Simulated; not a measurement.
# YCuTe2: the band gap up the ladder of functionals

An exercise on one series of results from a longer session: the logs are not shown, and one member is left open.

Program: an electronic-structure code. PAW datasets, plane waves. (Simulation; spin polarisation is off.)

### Starting point

The cell was relaxed beforehand with r2SCAN.

It is trigonal, P3m1 (No. 156); a = 4.348 Å, c = 6.895 Å in the conventional setting, 28.22 Å³ an atom. Around Y lie 6 Te at 3.03–3.15 Å; around Cu lie 4 Te at 2.60–2.61 Å; around Te lie 1 Cu at 2.61 Å and 3 Y at 3.03 Å; around Te lie 3 Cu at 2.60 Å and 3 Y at 3.15 Å.

Coordinates:

```cif
data_structure
_symmetry_space_group_name_H-M 'P3m1'
_symmetry_Int_Tables_number 156
_cell_length_a 4.3475
_cell_length_b 4.3475
_cell_length_c 6.8952
_cell_angle_alpha 90.000
_cell_angle_beta 90.000
_cell_angle_gamma 120.000
_cell_volume 112.86
loop_
_atom_site_label
_atom_site_type_symbol
_atom_site_symmetry_multiplicity
_atom_site_Wyckoff_symbol
_atom_site_fract_x
_atom_site_fract_y
_atom_site_fract_z
_atom_site_occupancy
Y1 Y 1 a 0.00000 0.00000 0.99009 1
Cu1 Cu 1 b 0.33333 0.66667 0.36518 1
Te1 Te 1 b 0.33333 0.66667 0.74435 1
Te2 Te 1 c 0.66667 0.33333 0.26639 1
```

The first run:

input.yaml

```yaml
crystal:
  lattice:
    - [4.3475071208, 0.0, 0.0]
    - [-2.1737535604, 3.7650516097, 0.0]
    - [0.0, 0.0, 6.8951892522]
  atoms:
    - { symbol: "Y", position: [0.0, 0.0, 0.9900881467] }
    - { symbol: Cu, position: [0.3333333333, 0.6666666667, 0.3651798451] }
    - { symbol: Te, position: [0.3333333333, 0.6666666667, 0.7443467766] }
    - { symbol: Te, position: [0.6666666667, 0.3333333333, 0.2663852316] }
kpoints:
  mp_grid: { grid: [12, 12, 4] }
  band_path:
    path:
      - [[0.0, 0.0, 0.0], [0.5, -2.570799841367e-17, -2.379575758161e-34], [0.3333333333333, 0.3333333333333, 1.980487559962e-34], [0.0, 0.0, 0.0], [1.492856204407e-50, 3.158734944464e-51, 0.5], [0.5, -2.570799841367e-17, 0.5], [0.3333333333333, 0.3333333333333, 0.5], [1.492856204407e-50, 3.158734944464e-51, 0.5]]
      - [[0.5, -2.570799841367e-17, 0.5], [0.5, -2.570799841367e-17, -2.379575758161e-34]]
      - [[0.3333333333333, 0.3333333333333, 0.5], [0.3333333333333, 0.3333333333333, 1.980487559962e-34]]
    npoints: 10
hamiltonian:
  xc: pbe
scf:
  occupations: { method: fermi_dirac, width: 0.02 }
  n_extra_bands: 5
output:
  forces: true
  stress: true
  eigenvalues: true
  write_density: true
  write_potential: true
  elf: true
  volumetric_format: npy
```

Launch:

```bash
dft run input.yaml --threads 2 --pin off --max-ram 2211MiB --backend cpu --events-out ev --progress --plain --runs-dir out
```

Among the steps run: PBE bands along the symmetry lines; r2SCAN at the same geometry; HSE06 at the same geometry; PBE+SOC at the same geometry; PBE0; Single point with LDA.

One table of the session follows, with a row left open; its other results are not shown here.

```
  level  gap (eV)
    PBE         ?
 r2SCAN      0.83
  HSE06      1.19
PBE+SOC      0.33
   PBE0      1.80
    LDA      0.51
```

Q: Estimate the row for PBE from the others.

As computed: gap (eV): 0.56. In the column «gap (eV)» it lies between LDA (0.51) and r2SCAN (0.83).

Meshes: PBE 12×12×4, r2SCAN 12×12×4, HSE06 6×6×4, PBE+SOC 12×12×4, PBE0 6×6×4, LDA 12×12×4

The gap runs from 0.33 eV (PBE+SOC) to 1.80 eV (PBE0). PBE reaches 47 % of the HSE06 value, and r2SCAN 70 %. PBE0 lies 0.62 eV above HSE06, which differs from it by screening the long-range exchange.

Caveats from the session: Warnings in the runs' records: stress exchange threshold loose, stress scf threshold loose.

Run times: 6 timed runs behind this (inputs of 4 atoms) took 16 s to 4.7 min of wall time each (median 76 s), on 2 threads of Arm Neoverse V2. For example: LDA single point, 16 s; PBE band structure, 27 s; r2SCAN single point, 41 s; PBE0 single point, 4.3 min; HSE06 single point, 4.7 min. Each time covers all that its run computed. The hosts were shared with other jobs. The program was a development build.
